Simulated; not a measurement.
# Nb2SnC (P6_3/mmc): band structure with PBEsol

Aim: the band structure of Nb2SnC with PBEsol.

All numbers are computed with an electronic-structure code; they aren't measurements. Logs are shortened: lines on timing, memory, paths and dates and some standing lists are left out, and cuts for length are marked.

## 1. Starting point

Symmetry: P6_3/mmc, No. 194, hexagonal system. Conventional cell: a = 3.283 Å, b = 3.283 Å, c = 13.769 Å, α = 90.00°, β = 90.00°, γ = 120.00°. Sn (site symmetry -6m2) has 6 Nb at 2.98 Å and 6 Sn at 3.28 Å as nearest neighbours. Nb (site symmetry 3m) has 3 C at 2.22 Å as nearest neighbours. C (site symmetry -3m) is surrounded by 6 Nb at 2.22 Å.

The cell comes from a database or a generator and needn't be the stable form of this composition.

## 2. Band structure, PBEsol

input.yaml reads:

```yaml
crystal:
  lattice:
    - [3.2832070688, 0.0, 0.0]
    - [-1.6416035344, 2.8433407275, 0.0]
    - [0.0, 0.0, 13.76861158]
  atoms:
    - { symbol: Sn, position: [0.6666666667, 0.3333333333, 0.25] }
    - { symbol: Sn, position: [0.3333333333, 0.6666666667, 0.75] }
    - { symbol: Nb, position: [0.6666666667, 0.3333333333, 0.91668429] }
    - { symbol: Nb, position: [0.6666666667, 0.3333333333, 0.58331571] }
    - { symbol: Nb, position: [0.3333333333, 0.6666666667, 0.41668429] }
    - { symbol: Nb, position: [0.3333333333, 0.6666666667, 0.08331571] }
    - { symbol: C, position: [0.0, 0.0, 0.5] }
    - { symbol: C, position: [0.0, 0.0, 0.0] }
hamiltonian:
  xc: pbesol
  pseudopotentials: { kind: paw }
kpoints:
  mp_grid: { grid: [9, 9, 2] }
  band_path:
    path:
      - [[0.0, 0.0, 0.0], [0.5, 0.0, 0.0], [0.3333333333, 0.3333333333, 0.0], [0.0, 0.0, 0.0], [0.0, 0.0, 0.5], [0.5, 0.0, 0.5], [0.3333333333, 0.3333333333, 0.5], [0.0, 0.0, 0.5]]
      - [[0.5, 0.0, 0.5], [0.5, 0.0, 0.0]]
      - [[0.3333333333, 0.3333333333, 0.0], [0.3333333333, 0.3333333333, 0.5]]
    npoints: 10
scf:
  occupations: { method: fermi_dirac, width: 0.05 }
  n_extra_bands: 20
output:
  forces: true
  stress: true
  eigenvalues: true
  fatbands: true
  write_density: true
  write_potential: true
  elf: true
  volumetric_format: npy
```

Potentials or basis: built-in PAW.

Started as:

```bash
$ dft run input.yaml --threads 4 --pin off --max-ram 11264MiB --backend cpu --events-out ev --progress --plain --runs-dir out
```

The program printed:

```text
Warning: RAYON_NUM_THREADS=4 ignored (pool sized by the plan → 4); use --threads N
scf.n_extra_bands = 20 over 44 filled bands (N_el = 88.0): the run solves 64 bands
Engine: dft, aarch64-unknown-linux-gnu
Pseudopotentials: kind: paw
Pseudopotential: Sn, paw, valence charge 14, recommended cutoff 420 eV (normal), Sn.paw
Pseudopotential: Nb, paw, valence charge 13, recommended cutoff 420 eV (normal), Nb.paw
Pseudopotential: C, paw, valence charge 4, recommended cutoff 420 eV (normal), C.paw
Functional definition: PBEsol
  exchange = pbesol_x
  correlation = pbesol_c
Crystal: 8 atoms, lattice volume = 128.534 Å³
Basis set: ecut = 420 eV, 2567 PW (Γ), exchange–correlation on 48×48×192 points (8 copies of the dense FFT grid, shifted against one another)
Bands: 64, of which v1, the nominal top of the filled ones, is band 44 counted from 1 (43 counted from 0)
Symmetry: 24 space group operations
Space group: P63/mmc (ITA 194), of the structure as read, at distance tolerance 5.0e-5 Å
k-points: 24 of 162
Non-local potential: Sn, projectors of the file, l = 0: 2, l = 1: 2, l = 2: 2, l = 3: 2
Non-local potential: Nb, projectors of the file, l = 0: 3, l = 1: 2, l = 2: 2, l = 3: 1
Non-local potential: C, projectors of the file, l = 0: 2, l = 1: 2, l = 2: 1
PAW form: soft (Blöchl's): semilocal exchange-correlation on the pseudo side does not see the compensation charge
PAW frozen core: Sn, regenerated for the run's functional, and the local potential with it (the file was generated under x = pbe(κ = 0.804, μ = 0.2195149727645171), c = pbe(β = 0.06672455060314922))
PAW frozen core: Nb, regenerated for the run's functional, and the local potential with it (the file was generated under x = pbe(κ = 0.804, μ = 0.2195149727645171), c = pbe(β = 0.06672455060314922))
PAW frozen core: C, regenerated for the run's functional, and the local potential with it (the file was generated under x = pbe(κ = 0.804, μ = 0.2195149727645171), c = pbe(β = 0.06672455060314922))
PAW one-centre angular grid: Sn, 590 points (default); XC on 64 Gauss nodes
PAW one-centre angular grid: Nb, 590 points (default); XC on 64 Gauss nodes
PAW one-centre angular grid: C, 110 points (default); XC on 64 Gauss nodes
Initial density: superposition of atomic densities (neutral atoms: chi_scale 0, normalization atom), corrected by the library's trained network
Initial wavefunctions: pseudopotential atomic-orbital guess
Functional: x = pbesol(κ = 0.804, μ = 0.12345679012345678), c = pbesol(β = 0.046)
SCF iter   1: F=—  HF=-30378.861681 eV  |F-HF|=—  |Δ(HF+E_count)|=         —  Δρ=5.96e-3  dr2=4.17e-2  ethr=1.77e-3  ⟨swp⟩=6.0  Hψ=6503  notcnv=0  defer=15
preconditioner: auto → Kerker (q_TF=auto, 2.561 Å⁻¹)  [metal: Δε(μ)=0.033 eV  Ē_g=14.224 eV  σ=0.050 eV  W_gap=0.16  n_scr=40 (ndim 8)  ℏωp=24.5 eV  f_vac=0.000  D(μ)=4.21/eV (n_scr^D=40)]
SCF iter   2: F=—  HF=-30378.855653 eV  |F-HF|=—  |Δ(HF+E_count)|=   6.03e-3  Δρ=3.23e-3  dr2=1.28e-2  ethr=4.74e-5  ⟨swp⟩=1.2  Hψ=1792  notcnv=0  defer=106
SCF iter   3: F=—  HF=-30378.853058 eV  |F-HF|=—  |Δ(HF+E_count)|=   2.59e-3  Δρ=3.39e-4  dr2=1.76e-4  ethr=1.45e-5  ⟨swp⟩=2.0  Hψ=1674  notcnv=0  defer=106
SCF iter   4: F=—  HF=-30378.853028 eV  |F-HF|=—  |Δ(HF+E_count)|=   3.05e-5  Δρ=9.09e-5  dr2=1.60e-5  ethr=2.00e-7  ⟨swp⟩=2.0  Hψ=1637  notcnv=0  defer=106
SCF iter   5: F=—  HF=-30378.853036 eV  |F-HF|=—  |Δ(HF+E_count)|=   8.29e-6  Δρ=1.62e-5  dr2=9.43e-7  ethr=1.82e-8  ⟨swp⟩=2.0  Hψ=1906  notcnv=0  defer=106
SCF iter   6: F=-30378.853036 eV  HF=-30378.853036 eV  |F-HF|=7.47e-8  |Δ(HF+E_count)|=   2.16e-7  Δρ=4.60e-6  dr2=8.81e-8  ethr=1.14e-10  ⟨swp⟩=13.2  Hψ=9919  notcnv=0
SCF 1 converged in 6 iterations: F = -30378.853036 eV  dr2 = 8.81e-8
NSCF: frozen V_eff on 93 k-points
SCF converged after 6 iterations
Free energy (F): -30378.853036 eV
Harris-Foulkes:  -30378.853036 eV  (|F-HF|=7.47e-8)
Internal energy: -30378.819442 eV  (E = F + TS)
E sigma→0 (E₀):  -30378.836239 eV
Entropy (-TS):   -0.033594 eV (-4.199 meV/atom)
Fermi energy:    16.301912 eV
--- Per-component energies (eV) ---
  E_band       = -347.993443
  E_kinetic    = 2129.030629
  E_local      = -4429.137753  (includes V_loc(G=0)·N_el)
  E_nonlocal   = 475.492273
  E_hartree    = 1900.806236
  E_xc         = -1553.424084
  E_vxc        = -1165.103726  (∫ρ·V_xc dr)
  E_paw        = -20392.918189  (= ΣΔE_a)
  E_vpaw       = -1159.886725  (= ΣTr[D̂ρ^β])
  E_aug_tail   = 0.000039  (compensation charges beyond the density's cutoff)
  E_ewald      = -8510.035309
  E_core_change = 1.366716  (= ΣΔE_core)
  E_smearing   = -0.033594  (= −TS)
  E_closure    = -0.000000  (closes the sum)
  Σ components = -30378.853036   (vs F -30378.853036, Δ=0.00e0)
--- Forces (eV/Å), atoms counted from 1 ---
  atom   1  Sn     0.00000000    -0.00000000     0.00000000
  atom   2  Sn     0.00000000     0.00000000     0.00000000
  atom   3  Nb     0.00000000    -0.00000000     0.54929794
  atom   4  Nb    -0.00000000    -0.00000000    -0.54929794
  atom   5  Nb     0.00000000     0.00000000     0.54929794
  atom   6  Nb    -0.00000000     0.00000000    -0.54929794
  atom   7  C      0.00000000     0.00000000     0.00000000
  atom   8  C      0.00000000     0.00000000     0.00000000
  max |Σ_I F_I| component: 1.11e-16 eV/Å
--- Stress (GPa, compression-positive) ---
       -6.991126      -0.000000       0.000000
        0.000000      -6.991126       0.000000
        0.000000       0.000000      -5.559075
  P = ⅓ Tr σ = -6.5138 GPa (-65.138 kbar)
--- Band table (eV; the first three rows and the last of 24) ---
  k-point 0: bands = ["-38.8803", "-38.8801", "-38.7729", "-38.7727", "-15.3507", "-15.3430", "-14.8030", "-14.8030", "-14.8029", "-14.8029", "-14.7418", "-14.7329", "-14.6997", "-14.6997", "-14.6996", "-14.6996", "-5.1529", "-5.1529", "-5.1528", "-5.1528", "-5.0699", "-5.0694", "-4.9852", "-4.9852", "-4.9852", "-4.9852", "4.3255", "4.6687", "5.7867", "6.4354", "9.7725", "10.4938", "11.9951", "11.9951", "12.0290", "12.0290", "12.7192", "13.4739", "15.5066", "15.5066", "15.5261", "15.5261", "15.7440", "15.9862", "16.8218", "16.8218", "17.0937", "17.0937", "18.2718", "18.2718", "18.3207", "18.3207", "19.2578", "19.3561", "19.8046", "21.0899", "21.0899", "21.9544", "22.2034", "22.2034", "22.2623", "23.9816", "23.9816", "25.1671"]
  k-point 1: bands = ["-38.8802", "-38.8802", "-38.7728", "-38.7728", "-15.3469", "-15.3469", "-14.8030", "-14.8030", "-14.8030", "-14.8030", "-14.7373", "-14.7373", "-14.6997", "-14.6997", "-14.6997", "-14.6997", "-5.1528", "-5.1528", "-5.1528", "-5.1528", "-5.0696", "-5.0696", "-4.9852", "-4.9852", "-4.9852", "-4.9852", "4.4692", "4.4692", "6.1275", "6.1275", "10.1170", "10.1170", "12.0119", "12.0119", "12.0119", "12.0119", "13.1089", "13.1089", "15.5166", "15.5166", "15.5166", "15.5166", "15.8792", "15.8792", "16.9504", "16.9504", "16.9504", "16.9504", "18.2967", "18.2967", "18.2967", "18.2967", "19.2899", "19.2899", "20.4756", "20.4756", "21.5597", "21.5597", "21.5597", "21.5597", "24.1300", "24.1300", "24.6656", "24.6656"]
  k-point 2: bands = ["-38.8723", "-38.8721", "-38.7707", "-38.7705", "-15.3367", "-15.3301", "-14.8845", "-14.8822", "-14.8243", "-14.8241", "-14.7429", "-14.7416", "-14.7184", "-14.7132", "-14.7024", "-14.7023", "-5.1574", "-5.1573", "-5.1313", "-5.1312", "-5.0555", "-5.0551", "-4.9966", "-4.9962", "-4.9879", "-4.9878", "4.5184", "4.8001", "6.0078", "6.5218", "10.0612", "10.7421", "11.4380", "11.8503", "12.0791", "12.1080", "13.2623", "13.4783", "15.1047", "15.1838", "15.6339", "15.6479", "15.6985", "15.9870", "16.2098", "16.7207", "16.8097", "17.0580", "18.3311", "18.3801", "18.4131", "18.4895", "19.8235", "20.1206", "20.2086", "20.4848", "21.0998", "21.8597", "22.1363", "22.2698", "22.7575", "22.7978", "23.3414", "23.6276"]
  k-point 23: bands = ["-38.7771", "-38.7771", "-38.7771", "-38.7771", "-15.2163", "-15.2163", "-15.2094", "-15.2094", "-15.2088", "-15.2088", "-14.9290", "-14.9290", "-14.7877", "-14.7877", "-14.7876", "-14.7876", "-5.0700", "-5.0700", "-5.0643", "-5.0643", "-5.0546", "-5.0546", "-5.0469", "-5.0469", "-4.9446", "-4.9446", "5.5421", "5.5421", "10.0423", "10.0423", "11.3398", "11.3398", "11.7250", "11.7250", "12.3085", "12.3085", "12.9876", "12.9876", "13.1819", "13.1819", "13.8070", "13.8070", "15.3624", "15.3624", "16.0988", "16.0988", "17.4930", "17.4930", "17.9488", "17.9488", "18.4590", "18.4590", "19.4359", "19.4359", "20.2728", "20.2728", "21.1248", "21.1248", "21.9598", "21.9598", "22.1155", "22.1155", "23.4566", "23.4566"]
```

It took 11 s on 4 threads of Arm Neoverse V2, shared host; peak memory 0.76 GiB.

What came out:

```yaml
Free_energy: -30378.8530 eV
Pressure: -6.5 GPa
Largest_force: 0.549 eV/Å
Band_gap_on_the_k_mesh: none (metal or under the smearing width)
```

Forces in eV/Å, atoms in the order of the input:
```
Sn   0.000  0.000  0.000
Sn   0.000  0.000  0.000
Nb   0.000  0.000  0.549
Nb   0.000  0.000 -0.549
Nb   0.000  0.000  0.549
Nb   0.000  0.000 -0.549
C    0.000  0.000  0.000
C    0.000  0.000  0.000
```

Levels at the corners of the path, in eV from the Fermi level:
```csv
point,band 42,band 43,band 44,band 45,band 46,band 47
Γ,-0.78,-0.56,-0.32,0.52,0.52,0.79
M,-2.44,0.54,0.87,1.38,1.39,1.71
K,-2.72,-1.65,-0.07,-0.07,0.05,0.83
Γ,-0.78,-0.56,-0.32,0.52,0.52,0.79
A,-0.79,-0.42,-0.42,0.65,0.65,0.65
L,-2.47,0.85,0.85,1.15,1.15,1.85
H,-2.49,-0.94,-0.94,-0.20,-0.20,1.19
A,-0.79,-0.42,-0.42,0.65,0.65,0.65
L,-2.47,0.85,0.85,1.15,1.15,1.85
M,-2.44,0.54,0.87,1.38,1.39,1.71
K,-2.72,-1.65,-0.07,-0.07,0.05,0.83
H,-2.49,-0.94,-0.94,-0.20,-0.20,1.19
```

Caveat: spin-orbit coupling is left out, which moves the levels of the heavy elements; the PAW data sets come from PBE, with cores solved anew for the run's functional, which leaves a small shift of forces and pressure.
